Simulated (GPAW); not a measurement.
# EuS (Fm-3m) in GPAW: notebook, part 2 of 2

GPAW 26.7.0.

## Step 3: Single point, PBE, collinear spin, ferromagnetic start

Input file run.py:

```python
from ase.dft.bandgap import bandgap
from ase.io import read, write
from ase.units import GPa
from gpaw import GPAW, PW

atoms = read('EuS.xyz')
atoms.set_initial_magnetic_moments([7.0, 0.0])

calc = GPAW(mode=PW(800),
            xc='PBE',
            kpts={'size': (8, 8, 8), 'gamma': True},
            occupations={'name': 'methfessel-paxton', 'order': 0, 'width': 0.028000000000000004},
            nbands=25,
            convergence={'density': 1e-05, 'energy': 1e-05},
            maxiter=150,
            txt='gpaw.txt')
atoms.calc = calc
energy = atoms.get_potential_energy()
forces = atoms.get_forces()
stress = atoms.get_stress()
calc.write('gs.gpw')
write('result.traj', atoms)
print(f'Energy: {energy:.6f} eV')
print('Forces (eV/A):')
print(forces.round(4))
print('Stress (GPa):', (stress / GPa).round(3))
print('Moments:', calc.get_magnetic_moments().round(3))
print('Fermi level:', round(calc.get_fermi_level(), 4), 'eV')
print(f'Gap: {bandgap(calc)[0]:.4f} eV, direct: {bandgap(calc, direct=True)[0]:.4f} eV')
```

Input file EuS.xyz:

```xyz
2
Lattice="0.0000000000 2.9785000000 2.9785000000 2.9785000000 0.0000000000 2.9785000000 2.9785000000 2.9785000000 0.0000000000" Properties=species:S:1:pos:R:3 pbc="T T T"
Eu     0.0000000000      0.0000000000      0.0000000000
S      2.9785000000      2.9785000000      2.9785000000
```

Potentials or basis: GPAW PAW data sets (gpaw-data 1.2.1), pw.

On the command line:

```bash
$ OMP_NUM_THREADS=1 python run.py
```

gpaw.txt:

```text
__  _  _
 | _ |_)|_||  |
 |__||  | ||/\| - 26.7.0

Input parameters:
  mode=PW(ecut=800.0),
  convergence={'density': 1e-05, 'energy': 1e-05},
  kpts=MonkhorstPack(size=(8, 8, 8), gamma=True),
  maxiter=150,
  nbands=25,
  occupations=Occupations(name='methfessel-paxton', order=0, width=0.028000000000000004),
  xc=XC(name='PBE')

Diagonalizing LCAO Hamiltonian
Converting LCAO to pw mode

                S

       Eu

Atoms  # Å, Bohr magnetons
|   | symbol |        x |        y |        z |    initial magnetic moments |
|---|--------|----------|----------|----------|-----------------------------|
| 0 |     Eu | 0.000000 | 0.000000 | 0.000000 | ( 0.0000,  0.0000,  7.0000) |
| 1 |      S | 2.978500 | 2.978500 | 2.978500 | ( 0.0000,  0.0000,  0.0000) |

Unit cell  # Å
| periodic |        x |        y |        z |  lengths |    angles |
|----------|----------|----------|----------|----------|-----------|
|      yes | 0.000000 | 2.978500 | 2.978500 | 4.212235 | 60.000000 |
|      yes | 2.978500 | 0.000000 | 2.978500 | 4.212235 | 60.000000 |
|      yes | 2.978500 | 2.978500 | 0.000000 | 4.212235 | 60.000000 |

Number of symmetries: 48
Symmetry operations  # r_c * U_cc + t_c -> r_c
|    | kind |            matrix            |
|----|------|------------------------------|
|  0 |  σ   |  1, 0, 0,  1, 0,-1,  1,-1, 0 |
|  1 |  C2  |  1, 0, 0,  1,-1, 0,  1, 0,-1 |
|  2 |  E   |  1, 0, 0,  0, 1, 0,  0, 0, 1 |
|  3 |  σ   |  1, 0, 0,  0, 0, 1,  0, 1, 0 |
|  4 |  C4  |  1, 0,-1,  1, 0, 0,  1,-1, 0 |
|  5 |  S6  |  1, 0,-1,  1,-1, 0,  1, 0, 0 |
|  6 |  σ   |  1, 0,-1,  0, 1,-1,  0, 0,-1 |
|  7 |  C3  |  1, 0,-1,  0, 0,-1,  0, 1,-1 |
|  8 |  S6  |  1,-1, 0,  1, 0, 0,  1, 0,-1 |
|  9 |  C4  |  1,-1, 0,  1, 0,-1,  1, 0, 0 |
| 10 |  C3  |  1,-1, 0,  0,-1, 1,  0,-1, 0 |
| 11 |  σ   |  1,-1, 0,  0,-1, 0,  0,-1, 1 |
| 12 |  σ   |  0, 1, 0,  1, 0, 0,  0, 0, 1 |
| 13 |  C4  |  0, 1, 0,  0, 1,-1, -1, 1, 0 |
| 14 |  C3  |  0, 1, 0,  0, 0, 1,  1, 0, 0 |
| 15 |  S6  |  0, 1, 0, -1, 1, 0,  0, 1,-1 |
| 16 |  C2  |  0, 1,-1,  1, 0,-1,  0, 0,-1 |
| 17 |  σ   |  0, 1,-1,  0, 1, 0, -1, 1, 0 |
| 18 |  S4  |  0, 1,-1,  0, 0,-1,  1, 0,-1 |
| 19 |  C4  |  0, 1,-1, -1, 1, 0,  0, 1, 0 |
| 20 |  C3  |  0, 0, 1,  1, 0, 0,  0, 1, 0 |
| 21 |  σ   |  0, 0, 1,  0, 1, 0,  1, 0, 0 |
| 22 |  S6  |  0, 0, 1,  0,-1, 1, -1, 0, 1 |
| 23 |  C4  |  0, 0, 1, -1, 0, 1,  0,-1, 1 |
| 24 |  S4  |  0, 0,-1,  1, 0,-1,  0, 1,-1 |
| 25 |  C3  |  0, 0,-1,  0, 1,-1,  1, 0,-1 |
| 26 |  C2  |  0, 0,-1,  0,-1, 0, -1, 0, 0 |
| 27 |  S6  |  0, 0,-1, -1, 0, 0,  0,-1, 0 |
| 28 |  S4  |  0,-1, 1,  1,-1, 0,  0,-1, 0 |
| 29 |  C4  |  0,-1, 1,  0, 0, 1, -1, 0, 1 |
| 30 |  C2  |  0,-1, 1,  0,-1, 0,  1,-1, 0 |
| 31 |  σ   |  0,-1, 1, -1, 0, 1,  0, 0, 1 |
| 32 |  C3  |  0,-1, 0,  1,-1, 0,  0,-1, 1 |
| 33 |  S6  |  0,-1, 0,  0, 0,-1, -1, 0, 0 |
| 34 |  S4  |  0,-1, 0,  0,-1, 1,  1,-1, 0 |
| 35 |  C2  |  0,-1, 0, -1, 0, 0,  0, 0,-1 |
| 36 |  C2  | -1, 1, 0,  0, 1, 0,  0, 1,-1 |
| 37 |  S6  | -1, 1, 0,  0, 1,-1,  0, 1, 0 |
| 38 |  S4  | -1, 1, 0, -1, 0, 1, -1, 0, 0 |
| 39 |  C3  | -1, 1, 0, -1, 0, 0, -1, 0, 1 |
| 40 |  S6  | -1, 0, 1,  0, 0, 1,  0,-1, 1 |
| 41 |  C2  | -1, 0, 1,  0,-1, 1,  0, 0, 1 |
| 42 |  C3  | -1, 0, 1, -1, 1, 0, -1, 0, 0 |
| 43 |  S4  | -1, 0, 1, -1, 0, 0, -1, 1, 0 |
| 44 |  C2  | -1, 0, 0,  0, 0,-1,  0,-1, 0 |
| 45 |  i   | -1, 0, 0,  0,-1, 0,  0, 0,-1 |
| 46 |  σ   | -1, 0, 0, -1, 1, 0, -1, 0, 1 |
| 47 |  C2  | -1, 0, 0, -1, 0, 1, -1, 1, 0 |

BZ-sampling:
  Number of BZ points: 512
  Number of IBZ points: 29

  Monkhorst-Pack size: [8, 8, 8]
  Monkhorst-Pack shift: [0.0625, 0.0625, 0.0625]

K-points  # in reciprocal-cell coordinates
|     |                                coordinates |     weight |
|-----|--------------------------------------------|------------|
|   0 | (  0.00000000,   0.00000000,   0.00000000) | 0.00195312 |
|   1 | (  0.12500000,   0.12500000,   0.00000000) | 0.01171875 |
|   2 | (  0.12500000,   0.12500000,   0.12500000) | 0.01562500 |
|   3 | (  0.25000000,   0.12500000,   0.12500000) | 0.02343750 |
|   4 | (  0.25000000,   0.25000000,   0.00000000) | 0.01171875 |
|   5 | (  0.25000000,   0.25000000,   0.12500000) | 0.04687500 |
|   6 | (  0.25000000,   0.25000000,   0.25000000) | 0.01562500 |
|   7 | (  0.37500000,   0.25000000,  -0.37500000) | 0.04687500 |
|   8 | (  0.37500000,   0.25000000,   0.12500000) | 0.04687500 |
|   9 | (  0.37500000,   0.25000000,   0.25000000) | 0.04687500 |
| ... |                                            |            |
|  28 | (  0.50000000,   0.50000000,   0.50000000) | 0.00781250 |

Plane wave coefficients: 2733
Cutoff: 800.0 eV

Spin-components: 2 (collinear spins)
Bands:           25
Projectors:      13
Spin-degeneracy: 1
Datatype:        complex128

Parallelization:
  kpt:    1
  domain: 1
  band:   1

Density:
  Valence electrons: 23.0
  Components: 2
  Grid points: [28 28 28]
  Charge: 0.0  # |e|

Potential:
  Grid points: [28 28 28]

species:
  Eu:
    name:    Europium
    Z:       63.0
    valence: 17
    core:    46
    charge:  0.0  # [|e|]
    compensation charges:
      type: gauss
      rc: 0.35  # [Å]
      lmax: 2
    cutoffs:
      filter: 1.17  # [Å]
      core: 1.91  # [Å]
    projectors
    | kind |    occ | energy [eV] | rcut [Å] |
    |------|--------|-------------|----------|
    |   5s |  2.000 |     -44.666 |    1.164 |
    |   6s |  2.000 |      -3.623 |    1.164 |
    |   5p |  6.000 |     -23.775 |    1.164 |
    |   6p |  0.000 |      -1.197 |    1.164 |
    |   5d |  0.000 |      -1.557 |    1.164 |
    |   4f |  7.000 |      -2.712 |    1.164 |
    |    d |        |      25.654 |    1.164 |
    |    f |        |      24.500 |    1.164 |

    Using partial waves for Eu as LCAO basis

  S:
    name:    Sulfur
    Z:       16.0
    valence: 6
    core:    10
    charge:  0.0  # [|e|]
    compensation charges:
      type: gauss
      rc: 0.24  # [Å]
      lmax: 2
    cutoffs:
      filter: 1.77  # [Å]
      core: 1.66  # [Å]
    projectors
    | kind |    occ | energy [eV] | rcut [Å] |
    |------|--------|-------------|----------|
    |   3s |  2.000 |     -17.254 |    0.974 |
    |   3p |  4.000 |      -7.008 |    0.979 |
    |    s |        |       9.957 |    0.974 |
    |    p |        |      20.203 |    0.979 |
    |    d |        |       0.000 |    0.900 |

    Using partial waves for S as LCAO basis

Reference energy: -305938.431509  # eV

eigensolver:
  PPCG
  Converge bands: occupied
  niter=2

density mixing:
  MSR1-Mixer
  Pratt-step length: 0.05
  Maximum mixing coefficient: 0.75
  Old densities: 10
  SVD Regularization: 0.005
  Good broyden scale: 1.0
  Trust region scale: 1.0
  Backstep threshold: 4.0
  History deletion threshold: 6.0
  Fourier metric: weight=20.0, sigma=0.015

occupation numbers:
  Methfessel-Paxton:
    width: 0.0280  # eV
    order: 0

poisson solver:
  ecut: 6400.0  # eV

xc functional:
  name: PBE with 2 nearest neighbor stencil

convergence criteria:
- Maximum integral of absolute [dens]ity change: 1e-05 electrons / valence electron
- Maximum [total energy] change in last 3 cyles: 1e-05 eV / valence electron
- Maximum integral of absolute [eigenst]ate change: 4e-08 eV^2 / valence electron
maximum number of iterations: 150

SCF iterations
|iter     | |      energy | eigst |  dens |  magmom |
|---------|-|-------------|-------|-------|---------|
|iter:   1| |  -19.347072 | -0.47 |       |  +7.0100|
|iter:   2| |  -18.613332 | -1.64 | -0.86 |  +6.9732|
|iter:   3| |  -18.450102 | -2.36 | -1.16 |  +6.9646|
|iter:   4| |  -18.357978 | -1.90 | -1.30 |  +6.9639|
|iter:   5| |  -18.356072 | -3.64 | -1.40 |  +6.9593|
|iter:   6| |  -18.345118 | -2.83 | -1.50 |  +6.9537|
|iter:   7| |  -18.358726 | -2.88 | -1.87 |  +6.9754|
|iter:   8| |  -18.350887 | -3.64 | -1.88 |  +6.9959|
|iter:   9| |  -18.349019 | -3.81 | -2.22 |  +7.0028|
|iter:  10| |  -18.348976 | -5.32 | -2.83 |  +6.9982|
|iter:  11| |  -18.348953c| -5.51 | -3.05 |  +6.9899|
|iter:  12| |  -18.348952c| -6.57 | -3.79 |  +6.9886|
|iter:  13| |  -18.348952c| -7.57c| -4.26 |  +6.9884|
|iter:  14| |  -18.348952c| -7.72c| -4.75 |  +6.9883|
|iter:  15| |  -18.348952c| -8.50c| -5.25c|  +6.9883|

Converged in 15 steps
Energy contributions relative to reference atoms: (reference = -305938.431509)

Energy contributions:
  Kinetic:          15.607631
  Coulomb:         -14.968816
  Zero:              0.140847
  External:          0.000000
  Xc:              -19.128459
  Entropy:          -0.000310
  Spinorbit:         0.000000
  ----------------------------
  Free energy:     -18.349107
  Extrapolated:    -18.348952

dipole moment: (-33.017477, -33.017477, -33.017477)  # |e|*Ang

Total magnetic moment: (0.000000, 0.000000, 6.988279)

Local magnetic moments
|        x |        y |         z |
|----------|----------|-----------|
| 0.000000 | 0.000000 |  6.618208 |  # Eu   0
| 0.000000 | 0.000000 | -0.059082 |  # S    1

Fermi level: 8.007
Eigenvalues  # (at kpt = [0.000, 0.000, 0.000])
| band index |      eig [eV] | occ [0-1] |      eig [eV] | occ [0-1] |
|------------|---------------|-----------|---------------|-----------|
|          0 |       -33.397 |     1.000 |       -30.306 |     1.000 |
|        ... |               |           |               |           |
|          2 |       -12.116 |     1.000 |        -9.810 |     1.000 |
|          3 |       -12.116 |     1.000 |        -9.810 |     1.000 |
|          4 |        -5.429 |     1.000 |        -5.421 |     1.000 |
|          5 |         5.289 |     1.000 |         5.435 |     1.000 |
|          6 |         5.289 |     1.000 |         5.435 |     1.000 |
|          7 |         5.289 |     1.000 |         5.435 |     1.000 |
[... 8 lines left out ...]
|         16 |         9.150 |     0.000 |        12.559 |     0.000 |
|         17 |         9.150 |     0.000 |        12.559 |     0.000 |
|        ... |               |           |               |           |
|         24 |        20.568 |     0.000 |        21.310 |     0.000 |

No gap
No difference between direct/indirect transitions

Forces  # eV/Ang
|        x |       y |       z |
|----------|---------|---------|
|  0.00000 | 0.00000 | 0.00000 |  # Eu   0
| -0.00000 | 0.00000 | 0.00000 |  # S    1

Stress tensor  # eV/Ang^3
|         x |         y |         z |
|-----------|-----------|-----------|
|  0.014905 | -0.000000 | -0.000000 |
| -0.000000 |  0.014905 | -0.000000 |
| -0.000000 | -0.000000 |  0.014905 |

# Writing to gs.gpw (mode='')
```

Hardware: 1 thread of Arm Neoverse V1, shared host.

What came out:

* Free energy: -18.3491 eV
* Pressure: -2.4 GPa
* Band gap on the k mesh: none (metal or under the smearing width)
* Net moment: 6.99 μB per cell
* Site moments: Eu +6.62; S -0.06 μB

Caveat: one-centre terms of the f shell are cut off; spin-orbit coupling is left out, which moves the levels of the heavy elements; a cell with one magnetic atom can't hold antiferromagnetic order, which such compounds often take; without U or exact exchange the f levels are misplaced, which can close gaps and shift moments and volumes.

## Step 4: Single point, PBE, collinear spin, ferromagnetic start

run.py, as its differences from that of step 3:

```diff
@@ -2,6 +2,7 @@
 from ase.io import read, write
-from ase.units import GPa
+from ase.units import Bohr, GPa
 from gpaw import GPAW, PW
+from gpaw.elf import elf_from_dft_calculation
 
-atoms = read('EuS.xyz')
+atoms = read('POSCAR')
 atoms.set_initial_magnetic_moments([7.0, 0.0])
@@ -11,3 +12,3 @@
             kpts={'size': (8, 8, 8), 'gamma': True},
-            occupations={'name': 'methfessel-paxton', 'order': 0, 'width': 0.028000000000000004},
+            occupations={'name': 'methfessel-paxton', 'order': 0, 'width': 0.03},
             nbands=25,
@@ -29 +30,7 @@
 print(f'Gap: {bandgap(calc)[0]:.4f} eV, direct: {bandgap(calc, direct=True)[0]:.4f} eV')
+
+# fields on the real-space grid
+write('density.cube', atoms, data=calc.get_pseudo_density() * Bohr**3)
+write('potential.cube', atoms, data=calc.get_electrostatic_potential())
+write('spin.cube', atoms, data=(calc.get_pseudo_density(spin=0) - calc.get_pseudo_density(spin=1)) * Bohr**3)
+write('elf.cube', atoms, data=elf_from_dft_calculation(calc).data)
```

Input file POSCAR:

```
EuS
1.0
    0.0000000000      2.9785000000      2.9785000000
    2.9785000000      0.0000000000      2.9785000000
    2.9785000000      2.9785000000      0.0000000000
Eu S
1 1
Direct
    0.0000000000      0.0000000000      0.0000000000
    0.5000000000      0.5000000000      0.5000000000
```

On the command line:

```bash
$ OMP_NUM_THREADS=1 python run.py
```

Hardware: 1 thread of Arm Neoverse V1, shared host.

Results (log left out):

* Free energy: -18.3491 eV
* Pressure: -2.4 GPa
* Band gap on the k mesh: none (metal or under the smearing width)
* Net moment: 6.99 μB per cell
* Site moments: Eu +6.62; S -0.06 μB

Levels at points of the mesh, in eV from the Fermi level:
Spin up:
```tsv
k point	band 13	band 14	band 15	band 16	band 17	band 18
(0.00, 0.00, 0.00)	0.10	0.10	0.10	0.85	1.14	1.14
(0.50, 0.50, 0.00)	-0.26	-0.23	-0.04	-0.04	3.16	3.28
(0.50, 0.50, 0.50)	-0.25	-0.22	-0.19	2.97	3.29	3.72
```
Spin down:
```
           k point  band 6  band 7  band 8  band 9  band 10  band 11
(0.00, 0.00, 0.00)   -2.57   -2.57   -2.57    1.47     1.90     1.90
(0.50, 0.50, 0.00)   -3.71   -2.92   -2.92   -0.09     3.96     4.02
(0.50, 0.50, 0.50)   -5.09   -3.70   -3.70    2.89     4.07     4.07
```

Caveat: one-centre terms of the f shell are cut off; spin-orbit coupling is left out, which moves the levels of the heavy elements; a cell with one magnetic atom can't hold antiferromagnetic order, which such compounds often take; without U or exact exchange the f levels are misplaced, which can close gaps and shift moments and volumes.

## Step 5: The runs side by side

| smearing | gap on the mesh (eV) | pressure (GPa) | moment (μB) |
| --- | --- | --- | --- |
| gaussian 0.026 eV | none | -2.4 | 6.99 |
| gaussian 0.028 eV | none | -2.4 | 6.99 |
| gaussian 0.03 eV | none | -2.4 | 6.99 |

Alike in all rows: task single point; level PBE; potentials or basis GPAW PAW data sets (gpaw-data 1.2.1), pw; spin collinear, ferromagnetic start; cell as given; k mesh 8 × 8 × 8; cutoff (eV) 800.

Every run on the cell as given and a fine mesh finds a metal.

Caveats: one-centre terms of the f shell are cut off; spin-orbit coupling is left out, which moves the levels of the heavy elements; a cell with one magnetic atom can't hold antiferromagnetic order, which such compounds often take; without U or exact exchange the f levels are misplaced, which can close gaps and shift moments and volumes.

Absolute energies hang on the potentials; compare differences alone.

## Step 6: How close it comes

Step 2. A measured gap of EuS is 1.72 eV (optical; 300 K; powder; “Crystal-field mediated electronic transitions of EuS up to 35 GPa”, 2022, pmc:8786971); the calculated 0.00 eV misses it by -1.72 eV. So large a miss can be the level of theory's own, or it may mean another phase, state or a wrong row. Spin-orbit coupling on Eu is left out. The value is that of PBE on a finite k mesh, which can miss the band edges, without temperature or zero-point motion. Semilocal functionals fall short of measured gaps as a rule. The run's magnetic order (collinear spin, ferromagnetic start) needn't be the measured crystal's.

Step 3. Measured gap of EuS: 1.72 eV (optical; 300 K; powder; “Crystal-field mediated electronic transitions of EuS up to 35 GPa”, 2022, pmc:8786971). This calculation gives 0.00 eV (-1.72 eV). So large a miss can be the level of theory's own, or it may mean another phase, state or a wrong row. Spin-orbit coupling on Eu is left out. The value is that of PBE on a finite k mesh, which can miss the band edges, without temperature or zero-point motion. Semilocal functionals fall short of measured gaps as a rule. The run's magnetic order (collinear spin, ferromagnetic start) needn't be the measured crystal's.

Step 4. Measured gap of EuS: 1.72 eV (optical; 300 K; powder; “Crystal-field mediated electronic transitions of EuS up to 35 GPa”, 2022, pmc:8786971). This calculation gives 0.00 eV (-1.72 eV). So large a miss can be the level of theory's own, or it may mean another phase, state or a wrong row. Spin-orbit coupling on Eu is left out. The value is that of PBE on a finite k mesh, which can miss the band edges, without temperature or zero-point motion. Semilocal functionals fall short of measured gaps as a rule. The run's magnetic order (collinear spin, ferromagnetic start) needn't be the measured crystal's.
